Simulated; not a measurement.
The cell is CsLiWO4 (I-4) from a database structure; cell and atoms were relaxed with r2SCAN. The symmetry is I-4 (No. 82, tetragonal); conventional cell a = 5.921 Å, c = 8.234 Å, 20.62 Å³ an atom. Cs has 8 O at 3.18–3.42 Å; Li has 4 O at 1.91 Å; W has 4 O at 1.78 Å; O has 1 W at 1.78 Å and 1 Li at 1.91 Å and 2 Cs at 3.18–3.42 Å.

```xyz
7
Lattice="-2.9605 2.9605 4.1169 2.9605 -2.9605 4.1169 2.9605 2.9605 -4.1169" Properties=species:S:1:pos:R:3 pbc="T T T"
Cs    0.0000    0.0000    0.0000
Li    0.0000    2.9605    2.0585
W     0.0000    0.0000    4.1169
O     0.3844    1.4001    3.0915
O     2.5761    1.5603   -1.0254
O     1.4001   -0.3844    5.1424
O     1.5603    3.3449    1.0254
```

The questions ask for values computed with a plane-wave code on this geometry. Calculated for a static, non-magnetic cell.

Given (6×6×6 mesh): The r2SCAN gap is direct at Γ: 5.32 eV.

(1) What does PBE+SOC give for the gap (6×6×6 mesh)?

(2) How does the gap change from r2SCAN to HSE06 (4×4×4)?

(3) What does PBE0 give for the gap (4×4×4 mesh)?

(4) What do these levels agree on?

Answers

(1) The PBE+SOC gap is direct at Γ: 4.82 eV. Spin-orbit coupling itself accounts for -0.001 eV. The gap differs by -0.50 eV from r2SCAN's.

(2) With HSE06 the gap is 6.26 eV and direct, at Γ. The gap differs by +0.94 eV from r2SCAN's.

(3) The PBE0 gap is direct at Γ: 7.01 eV. The gap differs by +1.69 eV from r2SCAN's.

(4) r2SCAN covers 35 % of the step from PBE to HSE06, while HSE06 needs about 9 times r2SCAN's rough cost (on a coarser mesh). For gaps to 0.1 eV, spin-orbit coupling (up to 0.001 eV on PBE's least or direct gap) can be left out. All these functionals give a gap of the same kind, direct.

Only the levels marked +SOC include spin-orbit coupling.

For some runs the program warns that the potential is rough where the density is thin, which bears on the empty states there.

Timing: 7 timed runs behind this (inputs of 7 atoms) took 7.7 s to 1.9 min of wall time each (median 34 s), on 4 threads of Arm Neoverse V2. For example: PBE band structure, 7.7 s; r2SCAN single point, 13 s; PBE relaxation, 34 s; r2SCAN relaxation, 48 s; PBE0 single point, 97 s; HSE06 single point, 1.9 min. Launch command: `dft run input.yaml --threads 4 --pin off --max-ram 5529MiB --backend cpu --events-out ev --progress --plain --runs-dir out`. Each time covers all that its run computed. The hosts were shared, and the program was a development build.
